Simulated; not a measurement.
Input for the program (plane-wave DFT, PAW):

```yaml
crystal:
  lattice:
    - [2.9525454661, 0.0, 0.0]
    - [-1.476272733, 2.5569793794, 0.0]
    - [0.0, 0.0, 2.8774150285]
  atoms:
    - { symbol: Nb, position: [0.0, 0.0, 0.5] }
    - { symbol: "N", position: [0.6666666667, 0.3333333333, 0.0] }
basis:
  ecutwfc: 500
kpoints:
  mp_grid: { grid: [18, 18, 14] }
hamiltonian:
  xc: r2scan
scf:
  occupations: { method: gaussian, width: 0.1 }
output:
  forces: true
  stress: true
  eigenvalues: true
relax:
  adjacent_minimum: "off"
  f_tol: 0.005
  max_steps: 80
  cell: { stress_tol: 0.05 }
```

Launched with
```bash
dft run input.yaml --threads 1 --pin off --max-ram 2560MiB --backend cpu --events-out ev --progress --plain --runs-dir out
```

The calculation used an electronic-structure code, DFT r2SCAN, scalar-relativistic, plane waves, PAW.

Abridged output:

```
Pseudopotentials: kind: paw
Pseudopotential: Nb, paw, valence charge 13, recommended cutoff 500 eV (meta_gga)
Pseudopotential: N, paw, valence charge 5, recommended cutoff 500 eV (meta_gga)
Functional definition: r2SCAN
Crystal: 2 atoms, lattice volume = 21.723 Å³
Basis set: ecut = 500 eV, 551 PW (Γ), exchange–correlation on 96×96×96 points (64 copies of the dense FFT grid, shifted against one another)
Bands: 13, of which v1, the nominal top of the filled ones, is band 9 counted from 1 (8 counted from 0)
Symmetry: 12 space group operations
Space group: P-6m2 (ITA 187), of the structure as read, at distance tolerance 2.8e-5 Å
k-points: 296 of 4536 (time reversal used)
Initial density: superposition of atomic densities (neutral atoms: chi_scale 0, normalization atom), corrected by the library's trained network
Initial wavefunctions: pseudopotential atomic-orbital guess
Functional: x = r2scan, c = r2scan; τ floored in thin density (d = 2e-4 eV/Å³)
SCF iter   1: F=—  HF=-4951.051510 eV  |F-HF|=—  |Δ(HF+E_count)|=         —  Δρ=1.58e-2  dr2=4.62e-2  dr2_τ=1.28e-1  ethr=1.77e-3  ⟨swp⟩=5.3  Hψ=19869  notcnv=0
SCF iter   2: F=—  HF=-4951.103631 eV  |F-HF|=—  |Δ(HF+E_count)|=   5.21e-2  Δρ=8.71e-3  dr2=8.21e-3  dr2_τ=1.32e-3  ethr=2.57e-4  ⟨swp⟩=2.0  Hψ=8880  notcnv=0
SCF iter   3: F=—  HF=-4951.106288 eV  |F-HF|=—  |Δ(HF+E_count)|=   2.66e-3  Δρ=1.88e-3  dr2=4.73e-4  dr2_τ=7.14e-5  ethr=4.56e-5  ⟨swp⟩=3.0  Hψ=6217  notcnv=0
SCF iter   4: F=—  HF=-4951.106470 eV  |F-HF|=—  |Δ(HF+E_count)|=   1.82e-4  Δρ=3.87e-4  dr2=2.97e-5  dr2_τ=4.63e-6  ethr=2.63e-6  ⟨swp⟩=2.2  Hψ=5540  notcnv=0
SCF iter   5: F=—  HF=-4951.106469 eV  |F-HF|=—  |Δ(HF+E_count)|=   8.79e-7  Δρ=7.68e-5  dr2=7.16e-7  dr2_τ=1.47e-7  ethr=1.65e-7  ⟨swp⟩=2.0  Hψ=5117  notcnv=0
SCF iter   6: F=—  HF=-4951.106470 eV  |F-HF|=—  |Δ(HF+E_count)|=   5.53e-7  Δρ=2.69e-5  dr2=1.25e-7  dr2_τ=9.56e-9  ethr=5.56e-10  ⟨swp⟩=6.1  Hψ=18951  notcnv=0
SCF iter   7: F=-4951.106470 eV  HF=-4951.106470 eV  |F-HF|=4.92e-10  |Δ(HF+E_count)|=   3.13e-8  Δρ=3.13e-6  dr2=1.06e-9  dr2_τ=7.81e-11  ethr=5.56e-10  ⟨swp⟩=4.0  Hψ=11907  notcnv=0
SCF 1 converged in 7 iterations: F = -4951.106470 eV  dr2 = 1.06e-9
relax step   1: F+E_penalty+E_count = -4951.10646979 eV  Δ(F+E_penalty+E_count) = +0.000e0 eV  max|allowed force component| = 3.701e-17 eV/Å  Δτ_max = 0.0000 Å  P = -0.034 GPa  Ω = 21.723 Å³  (7 SCF iters, dr2 threshold 1.00e-7 eV, accepted)
Crystal: 2 atoms, lattice volume = 21.727 Å³
Initial density: handed on by an earlier stage of this run
Initial wavefunctions: those handed on with the density
SCF iter   1: F=—  HF=-4951.106428 eV  |F-HF|=—  |Δ(HF+E_count)|=         —  Δρ=1.97e-4  dr2=7.72e-6  dr2_τ=2.53e-5  ethr=2.87e-8  ⟨swp⟩=3.0  Hψ=24503  notcnv=0
SCF iter   2: F=—  HF=-4951.106445 eV  |F-HF|=—  |Δ(HF+E_count)|=   1.64e-5  Δρ=6.27e-5  dr2=3.20e-7  dr2_τ=1.07e-7  ethr=2.87e-8  ⟨swp⟩=2.1  Hψ=6231  notcnv=0
SCF iter   3: F=-4951.106445 eV  HF=-4951.106445 eV  |F-HF|=5.28e-8  |Δ(HF+E_count)|=   2.29e-7  Δρ=2.46e-5  dr2=4.03e-8  dr2_τ=4.28e-9  ethr=6.84e-10  ⟨swp⟩=5.4  Hψ=16961  notcnv=0
SCF 2 converged in 3 iterations: F = -4951.106445 eV  dr2 = 4.03e-8
relax step   2: F+E_penalty+E_count = -4951.10644484 eV  Δ(F+E_penalty+E_count) = +2.495e-5 eV  max|allowed force component| = 5.551e-17 eV/Å  Δτ_max = 0.0000 Å  P = -0.042 GPa  Ω = 21.727 Å³  energy of the carried Pulay correction = -1.293e-6 eV  (3 SCF iters, dr2 threshold 1.23e-7 eV, rejected (line search))
Crystal: 2 atoms, lattice volume = 21.722 Å³
SCF iter   1: F=—  HF=-4951.106468 eV  |F-HF|=—  |Δ(HF+E_count)|=         —  Δρ=1.20e-4  dr2=3.23e-6  dr2_τ=1.27e-5  ethr=1.15e-8  ⟨swp⟩=3.1  Hψ=24826  notcnv=0
SCF iter   2: F=—  HF=-4951.106477 eV  |F-HF|=—  |Δ(HF+E_count)|=   8.84e-6  Δρ=3.27e-5  dr2=1.05e-7  dr2_τ=4.75e-8  ethr=1.15e-8  ⟨swp⟩=2.1  Hψ=6385  notcnv=0
SCF iter   3: F=—  HF=-4951.106477 eV  |F-HF|=—  |Δ(HF+E_count)|=   5.46e-8  Δρ=1.46e-5  dr2=2.31e-8  dr2_τ=2.92e-9  ethr=5.85e-10  ⟨swp⟩=2.5  Hψ=5943  notcnv=0
SCF iter   4: F=—  HF=-4951.106477 eV  |F-HF|=—  |Δ(HF+E_count)|=   1.59e-8  Δρ=9.76e-6  dr2=2.10e-8  dr2_τ=3.34e-9  ethr=1.28e-10  ⟨swp⟩=2.0  Hψ=5338  notcnv=0
SCF iter   5: F=—  HF=-4951.106477 eV  |F-HF|=—  |Δ(HF+E_count)|=   2.93e-9  Δρ=1.25e-6  dr2=1.18e-10  dr2_τ=1.09e-11  ethr=1.17e-10  ⟨swp⟩=2.1  Hψ=4956  notcnv=0
SCF iter   6: F=-4951.106477 eV  HF=-4951.106477 eV  |F-HF|=4.55e-12  |Δ(HF+E_count)|=  2.22e-10  Δρ=1.86e-7  dr2=4.12e-12  dr2_τ=6.02e-13  ethr=1.00e-12  ⟨swp⟩=6.3  Hψ=17147  notcnv=0
SCF 3 converged in 6 iterations: F = -4951.106477 eV  dr2 = 4.12e-12
relax step   3: F+E_penalty+E_count = -4951.10647701 eV  Δ(F+E_penalty+E_count) = -7.219e-6 eV  max|allowed force component| = 1.110e-16 eV/Å  Δτ_max = 0.0000 Å  P = +0.005 GPa  Ω = 21.722 Å³  energy of the carried Pulay correction = +1.385e-6 eV  (6 SCF iters, accepted)
Initial wavefunctions: pseudopotential atomic-orbital guess (no wavefunctions were taken with the density)
SCF iter   1: F=—  HF=-4951.106476 eV  |F-HF|=—  |Δ(HF+E_count)|=         —  Δρ=1.17e-6  dr2=5.26e-11  dr2_τ=2.34e-10  ethr=6.35e-8  ⟨swp⟩=3.9  Hψ=32755  notcnv=0
SCF iter   2: F=—  HF=-4951.106477 eV  |F-HF|=—  |Δ(HF+E_count)|=   1.88e-7  Δρ=6.45e-7  dr2=3.02e-11  dr2_τ=1.53e-11  ethr=1.00e-12  ⟨swp⟩=3.2  Hψ=8026  notcnv=0
SCF iter   3: F=-4951.106477 eV  HF=-4951.106477 eV  |F-HF|=4.55e-12  |Δ(HF+E_count)|=  6.37e-12  Δρ=3.70e-7  dr2=6.16e-12  dr2_τ=4.73e-12  ethr=1.00e-12  ⟨swp⟩=6.6  Hψ=18867  notcnv=0
SCF 4 converged in 3 iterations: F = -4951.106477 eV  dr2 = 6.16e-12
SCF converged after 3 iterations
Free energy (F): -4951.106477 eV
Harris-Foulkes:  -4951.106477 eV  (|F-HF|=4.55e-12)
Internal energy: -4951.105700 eV  (E = F + TS)
E sigma→0 (E₀):  -4951.106088 eV
Entropy (-TS):   -0.000776 eV (-0.388 meV/atom)
Fermi energy:    19.008068 eV
--- Per-component energies (eV) ---
  E_band       = -35.324280
  E_kinetic    = 527.109369
  E_local      = -748.754073  (includes V_loc(G=0)·N_el)
  E_nonlocal   = 162.114571
  E_hartree    = 227.124452
  E_xc         = -231.015842
  E_vxc        = -323.017221  (∫ρ·V_xc dr)
  E_paw        = -3218.151994  (= ΣΔE_a)
  E_vpaw       = -126.424016  (= ΣTr[D̂ρ^β])
  E_aug_tail   = 0.000019  (compensation charges beyond the density's cutoff)
  E_vtau       = 19.398202  (kinetic-family band-sum trace: ∫τ·v_τ [+ j·A + Jᵃ·Aᵃ] dr)
  E_ewald      = -1669.310206
  E_core_change = -0.221995  (= ΣΔE_core)
  E_smearing   = -0.000776  (= −TS)
--- Forces (eV/Å), atoms counted from 1 ---
  atom   1  Nb     0.00000000     0.00000000     0.00000000
  atom   2  N      0.00000000     0.00000000     0.00000000
--- Stress (GPa, compression-positive) ---
        0.005269       0.000000       0.000000
        0.000000       0.005269       0.000000
        0.000000       0.000000       0.005023
  P = ⅓ Tr σ = 0.0052 GPa (0.052 kbar)
--- Band table (eV; the first three rows and the last of 296) ---
  k-point 0: bands = ["-38.3686", "-13.3370", "-13.1250", "-13.1250", "1.4005", "14.5891", "14.5891", "15.0890", "16.5090", "22.4850", "22.4850", "22.5999", "22.5999"]
  k-point 1: bands = ["-38.3628", "-13.3995", "-13.1201", "-13.1201", "1.4994", "14.6300", "14.6300", "14.8092", "16.7495", "21.6922", "21.6922", "22.9227", "23.2199"]
  k-point 2: bands = ["-38.3465", "-13.5714", "-13.1062", "-13.1062", "1.7796", "14.1435", "14.7460", "14.7460", "17.3536", "20.8210", "20.8210", "23.3500", "23.5761"]
  k-point 295: bands = ["-38.0691", "-14.0934", "-13.8198", "-13.7482", "2.7948", "11.1052", "12.8858", "15.6496", "18.6989", "23.0519", "23.3878", "25.1793", "26.4697"]
--- Relaxed structure (3 steps of the walk, 2 accepted, 1 SCFs on fresh bases) ---
  F+E_penalty+E_count = -4951.10647653 eV   max|allowed force component| = 5.551e-17 eV/Å   (the final SCF, on the basis selected at the relaxed cell)
  cell:  # Å, volume = 21.7216 Å³
    - [2.95290669, 0.0, 0.0]
    - [-1.47645334, 2.55729221, 0.0]
    - [0.0, 0.0, 2.87648605]
  atoms:
    - { symbol: Nb, position: [0.0, 0.0, 0.49999999] }
    - { symbol: N, position: [0.66666666, 0.33333333, 0.0] }
```

The relaxation met its thresholds.

The run took 53 s on 1 thread of Intel(R) Xeon(R) Platinum 8488C (Sapphire Rapids), on a shared host, peak memory 0.57 GiB.